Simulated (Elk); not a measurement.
## Semilocal against TB-mBJ bands of NaCl (Fm-3m)

```yaml
crystal:
  lattice:
    - [0.00000, 2.81000, 2.81000]
    - [2.81000, 0.00000, 2.81000]
    - [2.81000, 2.81000, 0.00000]
  atoms:
    - { symbol: Na, position: [0.00000, 0.00000, 0.00000] }
    - { symbol: Cl, position: [0.50000, 0.50000, 0.50000] }
```

Computed, not measured; unless marked otherwise by LDA, all-electron APW+lo in Elk 11.2.3 with local patches, scalar-relativistic. k mesh 8×8×8, Fermi-Dirac smearing of 0.027 eV, RKmax 7.5. Cell and positions are as listed in the database, not relaxed.

Problem. The LDA gap on a 16×16×16 mesh is 4.743 eV. What does the TB-mBJ potential give (16×16×16 mesh)?

Solution. 8.352 eV with c = 1.407; the least direct gap is 8.352 eV.

Problem. How do the optical peaks compare (independent particles; heights depend on the line widths given, and the highest peak can be another feature in each run)?

Solution. LDA:

| Item | Value |
| --- | --- |
| Window top | 30 eV |
| Line width | 0.1088 eV |
| Further gaussian width | 0.3 eV |
| Highest loss peak energy x | 19.16 eV |
| Highest loss peak height x | 1.956 |
| Highest eps2 peak energy x | 10.43 eV |
| Highest eps2 peak height x | 4.288 |
| Refractive index at 1 eV, x-polarised | 1.701 |
| Refractive index at 2 eV, x-polarised | 1.723 |

TB-mBJ:

```json
{
 "Window top": "30 eV",
 "Line width": "0.1088 eV",
 "Further gaussian width": "0.3 eV",
 "Highest loss peak energy x": "20.08 eV",
 "Highest loss peak height x": "3.227",
 "Highest eps2 peak energy x": "12.86 eV",
 "Highest eps2 peak height x": "4.691",
 "Refractive index at 1 eV, x-polarised": "1.477",
 "Refractive index at 2 eV, x-polarised": "1.485"
}
```

Problem. How do the band masses compare? Directions are Cartesian, branches that no parabola fits are left out, and branches are counted from each run's own edge, so equal numbers needn't be the same band.

Solution. LDA:

| Property | Result |
| --- | --- |
| Band gap | 4.743 eV |

```
      side  k a (r.l.u.)  k b (r.l.u.)  k c (r.l.u.)  direction  number  level from edge (eV)  band mass (mₑ)
   valence             0             0             0        100       3                     0          -0.578
   valence             0             0             0        100       2                     0           -2.67
   valence             0             0             0        100       1                     0           -2.67
conduction             0             0             0        100       1                     0           0.379
   valence             0             0             0        110       3                     0          -0.504
   valence             0             0             0        110       2                     0           -2.67
   valence             0             0             0        110       1                     0           -8.27
conduction             0             0             0        110       1                     0           0.379
   valence             0             0             0        111       3                     0          -0.484
   valence             0             0             0        111       2                     0           -4.86
   valence             0             0             0        111       1                     0           -4.86
conduction             0             0             0        111       1                     0           0.379
```

TB-mBJ:

```
Band gap : 8.352 eV
```

```
      side  k a (r.l.u.)  k b (r.l.u.)  k c (r.l.u.)  direction  number  level from edge (eV)  band mass (mₑ)
   valence             0             0             0        100       3                     0           -1.08
   valence             0             0             0        100       2                     0           -3.86
   valence             0             0             0        100       1                     0           -3.86
conduction             0             0             0        100       1                     0           0.516
   valence             0             0             0        110       3                     0          -0.918
   valence             0             0             0        110       2                     0           -3.87
   valence             0             0             0        110       1                     0           -10.5
conduction             0             0             0        110       1                     0           0.516
   valence             0             0             0        111       3                     0          -0.874
   valence             0             0             0        111       2                     0           -6.67
   valence             0             0             0        111       1                     0           -6.67
conduction             0             0             0        111       1                     0           0.516
```

Problem. On TB-mBJ bands, with local fields and a 10×10×10 mesh, what does TDDFT give with the long-range kernel (α = 0.5)?

Solution. 

| Property | Result |
| --- | --- |
| Window top | 30 eV |
| Line width | 0.1088 eV |
| Further gaussian width | 0.3 eV |
| Highest loss peak energy x | 20.61 eV |
| Highest loss peak height x | 1.376 |
| Highest eps2 peak energy x | 11.04 eV |
| Highest eps2 peak height x | 2.302 |
| Refractive index at 1 eV, x-polarised | 1.362 |
| Refractive index at 2 eV, x-polarised | 1.367 |

Problem. How do the TB-mBJ gap and conduction levels move with ln V (eV, read on the k mesh of the ground-state run, against the valence maximum; volume scaled by ±3 % with shape and fractional positions held)?

Solution. 

```json
{"Gap slope": "-2.653 eV", "TB-mBJ c slope": "0.02492"}
```

| name | level slope (eV) |
| --- | --- |
| Gamma | -2.65 |
| L | -0.36 |
| K | 0.34 |
| X | 1.82 |
| W | -1.58 |

Keep in mind: the listed cell is idealised, measured hot or off later refinements; TB-mBJ has no energy functional, levels alone carry meaning; semilocal gaps are low, and what follows the gap (onsets, screening, light masses) shifts with it; this read-out of Elk was held against a second program or published values on a few crystals only; spectra summed at the mesh points alone; without spin-orbit coupling, bands that meet at the valence top are not the light and heavy holes of experiment; TB-mBJ tends to narrow bands, so its masses often come out heavy; local fields cut at few waves; alpha typed freely, not fitted to the dielectric constant.

Timing: 10 timed runs behind this (inputs of 2 atoms) took 3.9 s to 7 min of wall time each (median 22 s), on one thread of Arm Neoverse V1. Launch command: `OMP_NUM_THREADS=1 elk`. The hosts were shared with other jobs.
